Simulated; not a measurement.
# BaZn2P2 (I4/mmm): reference runs

Aim: a first look at BaZn2P2 with PBE, on the cell as given and on a disturbed one.

Everything below comes from runs of the program. Logs are shortened: lines on timing, memory, paths and dates and some standing lists are left out, and cuts for length are marked.

**1. The crystal as given**

It takes space group I4/mmm (No. 139, tetragonal). Conventional cell: a = 4.019 Å, b = 4.019 Å, c = 13.228 Å, α = 90.00°, β = 90.00°, γ = 90.00°. Around Ba (site symmetry 4/mmm) lie 8 P at 3.39 Å and 8 Zn at 3.87 Å. Around Zn (site symmetry -4m2) lie 4 P at 2.49 Å and 4 Zn at 2.84 Å. Around P (site symmetry 4mm) lie 4 Zn at 2.49 Å.

**2. Single point, PBE**

Contents of input.yaml:

```yaml
crystal:
  lattice:
    - [-2.0095, 2.0095, 6.614]
    - [2.0095, -2.0095, 6.614]
    - [2.0095, 2.0095, -6.614]
  atoms:
    - { symbol: Ba, position: [0.0, 0.0, 0.0] }
    - { symbol: Zn, position: [0.25, 0.75, 0.5] }
    - { symbol: Zn, position: [0.75, 0.25, 0.5] }
    - { symbol: P, position: [0.6393, 0.6393, 0.0] }
    - { symbol: P, position: [0.3607, 0.3607, 0.0] }
hamiltonian:
  xc: pbe
  pseudopotentials: { kind: paw }
kpoints:
  mp_grid: { grid: [9, 9, 9] }
scf:
  occupations: { method: fermi_dirac, width: 0.05 }
output:
  forces: true
  stress: true
  eigenvalues: true
  write_density: true
  write_potential: true
  elf: true
  volumetric_format: npy
```

Potentials or basis: built-in PAW.

Command:

```bash
> dft run input.yaml --threads 2 --pin off --max-ram 5120MiB --backend cpu --events-out ev --progress --plain --runs-dir out
```

Standard output:

```text
Warning: RAYON_NUM_THREADS=2 ignored (pool sized by the plan → 2); use --threads N
basis.fft_grid_basis auto: the FFT boxes are laid along the combinations [[1, -1, 0], [0, 1, 0], [1, 0, 1]] of the cell's own vectors, 5.684, 7.199 and 4.019 Å long. The dense box has 40×50×27 points. Along the cell's own vectors, as sized, it would have 50×50×50, 2.31 times as many. Of the 16 symmetry operations that the crystal satisfies within crystal.symmetry.tolerance (time reversal apart; of a slab, those that keep its plane) the dense box along the cell's own vectors carries 16, and the one as laid loses 14 of those. basis.fft_grid_basis: typed keeps the cell's own vectors: state it where this run's energies or levels are differenced outside the engine with another run's, or held beside a run that keeps those vectors. Those combinations have planes normal to reciprocal vector 3, as the cell's own vectors have. Each planar average written beside output.write_density, output.write_potential has a row for each plane of the box: 27. The volumetric files lie along those combinations, not along the cell's own vectors: a cube or XSF file states them, and fields.json those of NumPy files.
Engine: dft, aarch64-unknown-linux-gnu
Pseudopotentials: kind: paw
Pseudopotential: Ba, paw, valence charge 10, recommended cutoff 420 eV (normal), Ba.paw
Pseudopotential: Zn, paw, valence charge 12, recommended cutoff 420 eV (normal), Zn.paw
Pseudopotential: P, paw, valence charge 5, recommended cutoff 420 eV (normal), P.paw
Functional definition: PBE
  parameter kappa = 0.804
  parameter beta = 0.06672455060314922
  exchange = pbe_x(kappa = kappa, mu = beta*pi^2/3)
  correlation = pbe_c(beta = beta)
Crystal: 5 atoms, lattice volume = 106.832 Å³
Basis set: ecut = 420 eV, 2083 PW (Γ), FFT grids on a1−a2, a2, a1+a3, exchange–correlation on 80×100×54 points (8 copies of the dense FFT grid, shifted against one another)
Bands: 27, of which v1, the nominal top of the filled ones, is band 22 counted from 1 (21 counted from 0)
Symmetry: 16 space group operations
Space group: I4/mmm (ITA 139), of the structure as read, at distance tolerance 4.7e-5 Å
k-points: 75 of 729
Non-local potential: Ba, projectors of the file, l = 0: 3, l = 1: 2, l = 2: 2, l = 3: 2
Non-local potential: Zn, projectors of the file, l = 0: 2, l = 1: 2, l = 2: 3, l = 3: 1
Non-local potential: P, projectors of the file, l = 0: 2, l = 1: 2, l = 2: 2
PAW form: soft (Blöchl's): semilocal exchange-correlation on the pseudo side does not see the compensation charge
PAW one-centre angular grid: Ba, 194 points (default); XC on 64 Gauss nodes
PAW one-centre angular grid: Zn, 590 points (default); XC on 64 Gauss nodes
PAW one-centre angular grid: P, 110 points (default); XC on 64 Gauss nodes
Initial density: superposition of atomic densities (neutral atoms: chi_scale 0, normalization atom), corrected by the library's trained network
Initial wavefunctions: pseudopotential atomic-orbital guess
Functional: x = pbe(κ = 0.804, μ = 0.2195149727645171), c = pbe(β = 0.06672455060314922)
SCF iter   1: F=—  HF=-14102.376536 eV  |F-HF|=—  |Δ(HF+E_count)|=         —  Δρ=1.90e-3  dr2=7.26e-3  ethr=1.77e-3  ⟨swp⟩=9.1  Hψ=11856  notcnv=0
preconditioner: auto → Kerker (q_TF=auto, 2.353 Å⁻¹)  [metal: Δε(μ)=0.065 eV  Ē_g=9.803 eV  σ=0.050 eV  W_gap=0.29  n_scr=24 (ndim 8)  ℏωp=23.3 eV  f_vac=0.000  D(μ)=0.15/eV (n_scr^D=0)]
SCF iter   2: F=—  HF=-14102.375151 eV  |F-HF|=—  |Δ(HF+E_count)|=   1.38e-3  Δρ=1.26e-3  dr2=2.61e-3  ethr=1.65e-5  ⟨swp⟩=2.2  Hψ=4190  notcnv=0  defer=7
SCF iter   3: F=—  HF=-14102.375165 eV  |F-HF|=—  |Δ(HF+E_count)|=   1.43e-5  Δρ=5.98e-4  dr2=4.79e-4  ethr=5.92e-6  ⟨swp⟩=2.3  Hψ=3277  notcnv=0  defer=7
SCF iter   4: F=—  HF=-14102.375091 eV  |F-HF|=—  |Δ(HF+E_count)|=   7.48e-5  Δρ=2.90e-4  dr2=1.50e-4  ethr=1.09e-6  ⟨swp⟩=2.0  Hψ=3139  notcnv=0  defer=7
SCF iter   5: F=—  HF=-14102.375069 eV  |F-HF|=—  |Δ(HF+E_count)|=   2.11e-5  Δρ=1.79e-4  dr2=7.60e-5  ethr=3.41e-7  ⟨swp⟩=2.0  Hψ=2848  notcnv=0  defer=7
SCF iter   6: F=—  HF=-14102.375070 eV  |F-HF|=—  |Δ(HF+E_count)|=   3.15e-7  Δρ=4.17e-5  dr2=5.26e-6  ethr=1.73e-7  ⟨swp⟩=2.4  Hψ=2936  notcnv=0  defer=7
SCF iter   7: F=—  HF=-14102.375070 eV  |F-HF|=—  |Δ(HF+E_count)|=   3.79e-7  Δρ=1.15e-5  dr2=5.88e-7  ethr=1.19e-8  ⟨swp⟩=2.0  Hψ=2956  notcnv=0  defer=7
SCF iter   8: F=-14102.375070 eV  HF=-14102.375070 eV  |F-HF|=6.60e-8  |Δ(HF+E_count)|=   5.32e-9  Δρ=4.04e-6  dr2=8.61e-8  ethr=2.27e-10  ⟨swp⟩=11.7  Hψ=16593  notcnv=0
SCF 1 converged in 8 iterations: F = -14102.375070 eV  dr2 = 8.61e-8
SCF converged after 8 iterations
Free energy (F): -14102.375070 eV
Harris-Foulkes:  -14102.375070 eV  (|F-HF|=6.60e-8)
Internal energy: -14102.373748 eV  (E = F + TS)
E sigma→0 (E₀):  -14102.374409 eV
Entropy (-TS):   -0.001322 eV (-0.264 meV/atom)
Fermi energy:    9.277143 eV
--- Per-component energies (eV) ---
  E_band       = 53.696197
  E_kinetic    = 571.483018
  E_local      = -4633.005950  (includes V_loc(G=0)·N_el)
  E_nonlocal   = 1349.651064
  E_hartree    = 1984.626751
  E_xc         = -567.435469
  E_vxc        = -363.799773  (∫ρ·V_xc dr)
  E_paw        = -10017.466963  (= ΣΔE_a)
  E_vpaw       = -839.874048  (= ΣTr[D̂ρ^β])
  E_aug_tail   = -0.000707  (compensation charges beyond the density's cutoff)
  E_ewald      = -2790.225491
  E_smearing   = -0.001322  (= −TS)
  E_closure    = 0.000000  (closes the sum)
  Σ components = -14102.375070   (vs F -14102.375070, Δ=0.00e0)
--- Forces (eV/Å), atoms counted from 1 ---
  atom   1  Ba     0.00000000    -0.00000000     0.00000000
  atom   2  Zn     0.00000000     0.00000000    -0.00000000
  atom   3  Zn    -0.00000000    -0.00000000     0.00000000
  atom   4  P      0.00000000     0.00000000     0.00406617
  atom   5  P     -0.00000000    -0.00000000    -0.00406617
  max |Σ_I F_I| component: 1.73e-18 eV/Å
--- Stress (GPa, compression-positive) ---
        0.428886       0.000000      -0.000000
        0.000000       0.428886      -0.000000
       -0.000000      -0.000000       0.322791
  P = ⅓ Tr σ = 0.3935 GPa (3.935 kbar)
--- Band table (eV; the first three rows and the last of 75) ---
  k-point 0: bands = ["-18.7784", "-4.2466", "-3.7350", "-3.7350", "-2.4411", "-0.6205", "1.6498", "1.7164", "1.7823", "1.7823", "2.1071", "2.2039", "2.2039", "2.2846", "2.3876", "2.6245", "4.4575", "6.7355", "6.7355", "9.0966", "9.0966", "9.3640", "9.7071", "10.2022", "11.2275", "11.6982", "12.2084"]
  k-point 1: bands = ["-18.7661", "-4.1953", "-3.8884", "-3.8068", "-2.1951", "-0.6655", "1.6584", "1.7809", "1.7945", "1.8296", "1.9871", "2.2066", "2.2653", "2.3518", "2.3551", "2.5317", "4.5980", "6.1085", "6.5682", "8.2766", "8.4193", "9.1562", "10.6029", "11.2013", "11.9654", "12.1599", "12.3477"]
  k-point 2: bands = ["-18.7351", "-4.1299", "-4.0745", "-3.9824", "-1.6780", "-0.7435", "1.6226", "1.8609", "1.9240", "1.9547", "1.9694", "2.1612", "2.2087", "2.2767", "2.3315", "2.4861", "4.6671", "5.2137", "6.1522", "7.4931", "7.6616", "8.8720", "11.5940", "11.9604", "11.9722", "12.4282", "12.6348"]
  k-point 74: bands = ["-18.7721", "-4.3484", "-3.8509", "-3.7254", "-1.8163", "-1.0609", "1.6636", "1.7602", "1.7887", "1.8391", "1.8544", "2.1894", "2.2362", "2.2736", "2.3706", "2.5788", "5.7613", "6.1519", "7.0211", "7.1777", "8.5905", "8.8361", "9.5918", "10.6990", "11.7631", "12.4501", "13.1085"]
```

rho_z.tsv:

```text
# z_ang	rho[e/angstrom^3]
# format = dft-planar-average/11
# lattice	-2.009500000	2.009500000	6.614000000
# lattice	2.009500000	-2.009500000	6.614000000
# lattice	2.009500000	2.009500000	-6.614000000
# sites	5
# site	56	0.000000000	0.000000000	0.000000000
# site	30	2.009500000	0.000000000	3.307000000
# site	30	0.000000000	2.009500000	3.307000000
# site	15	0.000000000	0.000000000	8.456660400
# site	15	0.000000000	0.000000000	4.771339600
0.000000	3.134421e-1
0.266618	3.141923e-1
0.533236	3.158953e-1
0.799855	3.169285e-1
1.066473	3.148927e-1
1.333091	3.081833e-1
1.599709	2.979870e-1
1.866328	2.890856e-1
2.132946	2.915406e-1
2.399564	3.235995e-1
2.666182	4.100449e-1
2.932801	5.651758e-1
3.199419	7.577783e-1
3.466037	8.981219e-1
3.732655	8.981219e-1
3.999274	7.577783e-1
4.265892	5.651758e-1
4.532510	4.100449e-1
4.799128	3.235995e-1
5.065747	2.915406e-1
5.332365	2.890856e-1
5.598983	2.979870e-1
5.865601	3.081833e-1
6.132220	3.148927e-1
6.398838	3.169285e-1
6.665456	3.158953e-1
6.932074	3.141923e-1
```

It took 12 s on 2 threads of Arm Neoverse V1, shared host; peak memory 0.5 GiB.

Results:

```
Free energy            : -14102.3751 eV
Pressure               : 0.4 GPa
Largest force          : 0.004 eV/Å
Band gap on the k mesh : none (metal or under the smearing width)
```

Forces on the atoms (eV/Å):
```
Ba   0.000  0.000  0.000
Zn   0.000  0.000  0.000
Zn   0.000  0.000  0.000
P    0.000  0.000  0.004
P    0.000  0.000 -0.004
```

Levels at points of the mesh, in eV from the Fermi level:
```tsv
k point	band 20	band 21	band 22	band 23	band 24	band 25
(0.00, 0.00, 0.00)	-0.18	-0.18	0.09	0.43	0.93	1.95
```

Spin-orbit coupling is left out, which matters for the levels of Ba.

**3. Single point, PBE (atoms moved at random, drawn with an rms of 0.05 Å)**

Contents of input.yaml:

```yaml
crystal:
  lattice:
    - [-2.0095, 2.0095, 6.614]
    - [2.0095, -2.0095, 6.614]
    - [2.0095, 2.0095, -6.614]
  atoms:
    - { symbol: Ba, position: [0.00773, 0.01175, 0.019678] }
    - { symbol: Zn, position: [0.246973, 0.747306, 0.494226] }
    - { symbol: Zn, position: [0.743105, 0.25047, 0.491186] }
    - { symbol: P, position: [0.644956, 0.646635, 0.009408] }
    - { symbol: P, position: [0.35371, 0.363226, -0.001287] }
hamiltonian:
  xc: pbe
  pseudopotentials: { kind: paw }
kpoints:
  mp_grid: { grid: [9, 9, 9] }
scf:
  occupations: { method: fermi_dirac, width: 0.05 }
output:
  forces: true
  stress: true
  eigenvalues: true
```

Potentials or basis: built-in PAW.

Command:

```bash
> dft run input.yaml --threads 2 --pin off --max-ram 5120MiB --backend cpu --events-out ev --progress --plain --runs-dir out
```

It took 67 s on 2 threads of Arm Neoverse V1, shared host; peak memory 1 GiB.

The run converged. Its results:

```
Free energy            : -14102.3643 eV
Pressure               : 0.8 GPa
Largest force          : 0.257 eV/Å
Band gap on the k mesh : none (metal or under the smearing width)
```

Forces on the atoms (eV/Å):
```
Ba  -0.038 -0.043  0.031
Zn   0.092  0.051 -0.023
Zn   0.054  0.065 -0.080
P   -0.053 -0.091 -0.179
P   -0.055  0.017  0.251
```

Stress tensor (GPa, compression positive):
```
 0.74  0.01 -0.02
 0.01  0.76  0.12
-0.02  0.12  0.83
```

Levels at points of the mesh, in eV from the Fermi level:
| k point | band 20 | band 21 | band 22 | band 23 | band 24 | band 25 |
| --- | --- | --- | --- | --- | --- | --- |
| (0.00, 0.00, 0.00) | -0.19 | -0.17 | 0.09 | 0.43 | 0.89 | 1.97 |
